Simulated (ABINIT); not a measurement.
The system is ScS.

```
Sc S
1.0
     0.00000    2.58300    2.58300
     2.58300    0.00000    2.58300
     2.58300    2.58300    0.00000
Sc S
1 1
Direct
  0.50000 0.50000 0.50000
  0.00000 0.00000 0.00000
```

* Program: ABINIT 10.8.3 (patched build)
* Task: single point
* Functional: PBE
* Potentials or basis: JTH PAW PBE v2.0
* Cutoff: 544 eV
* k mesh: 9 × 9 × 9
* Occupations: fermi-dirac, width 0.05 eV
* Spin: no spin polarisation

On this cell: pressure 3.0 GPa; largest force zero by symmetry; band gap on the k mesh none (metal or under the smearing width).

The same run follows on a disturbed copy (atoms moved at random, drawn with an rms of 0.05 Å):

```
Sc S
1.0
     0.00000    2.58300    2.58300
     2.58300    0.00000    2.58300
     2.58300    2.58300    0.00000
Sc S
1 1
Direct
  0.49778 0.50233 0.51503
  0.99759 0.00678 0.99349
```

Q: What changes?

A: The energy (extrapolated to zero smearing) moves by +9.3 meV/atom; pressure 3.3 GPa; largest force 0.519 eV/Å; band gap on the k mesh none (metal or under the smearing width).

Forces in eV/Å, atoms in the order of the input:
```
Sc  -0.317 -0.403  0.078
S    0.317  0.403 -0.078
```

Stress tensor (GPa, compression positive):
```
 3.38 -0.07  0.02
-0.07  3.63  0.02
 0.02  0.02  3.01
```

Time and hardware: of two timed runs behind this (PBE single point; inputs of 2 atoms), the shorter needed 20 s of wall time and the longer 2.7 min, on one thread of Intel Xeon Platinum 8559C (Emerald Rapids). Launch command: `abinit run.abi > log 2>&1`. The hosts were shared with other jobs, which can slow a run.
